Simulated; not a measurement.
A 16-atom cell of Na3PS4 (P-42_1c) from a materials database, relaxed with r2SCAN. Space group P-42_1c (No. 114), tetragonal; conventional cell a = 6.929 Å, c = 7.097 Å, 21.30 Å³ an atom. Around Na lie 6 S at 2.82–2.98 Å; around Na lie 8 S at 2.91–3.44 Å; around P lie 4 S at 2.06 Å; around S lie 1 P at 2.06 Å and 5 Na at 2.82–3.44 Å.

```cif
data_structure
_symmetry_space_group_name_H-M 'P 1'
_symmetry_Int_Tables_number 1
_cell_length_a 6.9292
_cell_length_b 6.9292
_cell_length_c 7.0966
_cell_angle_alpha 90.000
_cell_angle_beta 90.000
_cell_angle_gamma 90.000
_cell_volume 340.74
loop_
_atom_site_label
_atom_site_type_symbol
_atom_site_fract_x
_atom_site_fract_y
_atom_site_fract_z
_atom_site_occupancy
Na1 Na 0.00000 0.50000 0.41666 1
Na2 Na 0.50000 0.00000 0.58334 1
Na3 Na 0.50000 0.00000 0.08334 1
Na4 Na 0.00000 0.50000 0.91666 1
Na5 Na 0.00000 0.00000 0.00000 1
Na6 Na 0.50000 0.50000 0.50000 1
P1 P 0.00000 0.00000 0.50000 1
P2 P 0.50000 0.50000 0.00000 1
S1 S 0.30895 0.34876 0.16553 1
S2 S 0.34876 0.69105 0.83447 1
S3 S 0.65124 0.30895 0.83447 1
S4 S 0.80895 0.15124 0.33447 1
S5 S 0.19105 0.84876 0.33447 1
S6 S 0.69105 0.65124 0.16553 1
S7 S 0.15124 0.19105 0.66553 1
S8 S 0.84876 0.80895 0.66553 1
```

The questions ask for values computed with a plane-wave code on this geometry. Spin-unpolarised throughout; all numbers are computed.

Given (4×4×4 mesh): The PBE gap is direct at Γ: 2.27 eV.

Question: Estimate the gap with r2SCAN on 4×4×4.

Answer: With r2SCAN the gap is 2.67 eV and direct, at Γ. The gap differs by +0.40 eV from PBE's.

Question: How does the gap change from PBE to HSE06 (2×2×2)?

Answer: The HSE06 gap is direct at Γ: 3.37 eV. The gap differs by +1.10 eV from PBE's.

Question: How does the gap change from PBE to PBE0 (2×2×2)?

Answer: PBE0 gives a direct gap of 4.10 eV at Γ. The gap differs by +1.83 eV from PBE's.

The meshes of the hybrids are coarse, so their gaps aren't converged to the digits shown.

Wall time of the runs with 16 atoms in the input: r2SCAN single point, 9.1 s; PBE band structure, 11 s; r2SCAN relaxation, 16 s; PBE relaxation, 19 s; HSE06 single point, 33 s; PBE0 single point, 52 s. They ran on one NVIDIA H100 GPU, with 2 threads of AMD EPYC 7R13 (Zen 3). The times give a sense of scale, and aren't a controlled comparison. The hosts were shared, so the times are rough. The program was a development build.
